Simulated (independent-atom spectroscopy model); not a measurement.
Simulated primary fluorescence of a thick homogeneous sample (Sherman equation, xraylib cascade cross sections); no secondary enhancement or detector response. Only a fixed set of main lines is modelled (Kα, Kβ; from Sc Lℓ, Lη, Lα, Lβ1-4,6,15, Lγ1-3; from Gd Mα and Mβ, which are rough), and Siegbahn partners within 80 eV are merged at their weighted mean. Lines under 1 keV or 0.3 % are left out. Conditions: 8.048 keV photons, incidence 60°, take-off 40° from the surface.

Task: Which composition gives this spectrum?

| energy (keV) | relative intensity |
| --- | --- |
| 2.347 | 4.2 |
| 2.444 | 2.6 |
| 3.188 | 1.6 |
| 3.335 | 3.1 |
| 3.437 | 0.74 |
| 3.604 | 53.0 |
| 3.606 | 1.4 |
| 3.768 | 100.0 |
| 3.844 | 31.4 |
| 3.915 | 12.4 |
| 3.980 | 0.49 |
| 4.029 | 60.5 |
| 4.101 | 8.3 |
| 4.101 | 24.8 |
| 4.173 | 0.72 |
| 4.302 | 12.8 |
| 4.349 | 2.7 |
| 4.572 | 5.2 |
| 4.600 | 1.7 |
| 4.829 | 3.0 |

A. Sb₄Te₇Pb
B. Sb₂Te₄Pb
C. Sb₂Te₇Pb
D. Sb₂Te₁₄Pb

Result: A. Assignments: 2.347 Pb Mα1,2, 2.444 Pb Mβ, 3.188 Sb Lℓ, 3.335 Te Lℓ, 3.437 Sb Lη, 3.604 Sb Lα1,2, 3.606 Te Lη, 3.768 Te Lα1,2, 3.844 Sb Lβ1, 3.915 Sb Lβ3,4, 3.980 Sb Lβ6, 4.029 Te Lβ1, 4.101 Sb Lβ2,15, 4.101 Te Lβ3,4, 4.173 Te Lβ6, 4.302 Te Lβ2,15, 4.349 Sb Lγ1, 4.572 Te Lγ1, 4.600 Sb Lγ2,3, 4.829 Te Lγ2,3. In a thick sample the intensity ratios also depend on absorption in the matrix, so the composition follows only by matching a full calculation.
